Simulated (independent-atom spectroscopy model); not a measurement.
Sr₃MgPtO₆: neutron scattering length density

Material: Sr₃MgPtO₆, density 6.235 g/cm³ (from a DFT-relaxed cell). Calculated from tabulated bound coherent scattering lengths (real part) and cross sections, with absorption scaled as 1/v; nuclear scattering only.

Wavelength 1 Å.

- Scattering length density: 4.60 × 10⁻⁶ Å⁻²
- Critical q: 0.0152 Å⁻¹
- Absorption coefficient: 0.0513 cm⁻¹
- Incoherent coefficient: 0.00253 cm⁻¹
- N × coherent cross section (no crystal structure): 0.384 cm⁻¹
- 1/e length, absorption and incoherent: 186 mm
- X-ray scattering length density at Cu Kα (rₑNΣf₁, Henke): 45.2 × 10⁻⁶ Å⁻²
